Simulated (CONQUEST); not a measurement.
Ir:

```xyz
2
Lattice="2.7091 0.0000 0.0000 0.0000 2.7091 0.0000 0.0000 0.0000 3.8312" Properties=species:S:1:pos:R:3 pbc="T T T"
Ir    0.0000    0.0000    0.0000
Ir    1.3545    1.3545    1.9156
```

| Quantity | Value |
| --- | --- |
| Program | CONQUEST 1.3 |
| Task | single point |
| Functional | PBE |
| Potentials or basis | PseudoDojo NC PBE, DZP, grid cutoff 120 Ha |
| k mesh | 10 × 10 × 7 |
| Occupations | fermi-dirac, width 0.05 eV |
| Spin | no spin polarisation |

On this cell: pressure 18.4 GPa; largest force zero by symmetry; band gap on the k mesh none (metal or under the smearing width).

The same run follows on a disturbed copy (atoms of the box moved at random, drawn with an rms of 0.05 Å):

```
Ir
1.0
     2.70907    0.00000    0.00000
     0.00000    2.70907    0.00000
     0.00000    0.00000    3.83120
Ir
2
Direct
  0.99597 0.98843 0.01344
  0.48438 0.47817 0.50811
```

Problem. What changes?

Solution. The energy (extrapolated to zero smearing) moves by +6.4 meV/atom; pressure 18.9 GPa; largest force 0.607 eV/Å; band gap on the k mesh none (metal or under the smearing width).

Forces in eV/Å, atoms in the order of the input:
```
Ir  -0.328 -0.286 -0.413
Ir   0.324  0.292  0.422
```

Caveats: the basis of atomic orbitals isn't converged, which shifts pressures, moduli and gaps; the box holds several primitive cells, so bands are folded and the points are those of the box's own zone (some runs); so large a pressure means that the cell lies far from this level's equilibrium, or that cutoff or potentials fall short (some runs); the run breaks the cell's symmetry a little (some runs).

Time and hardware: of two timed runs behind this (PBE single point), the shorter needed 90 s of wall time and the longer 2 min, on one thread of AMD EPYC 7R13 (Zen 3). Launch command: `Conquest`. The hosts were shared, so the times are rough.
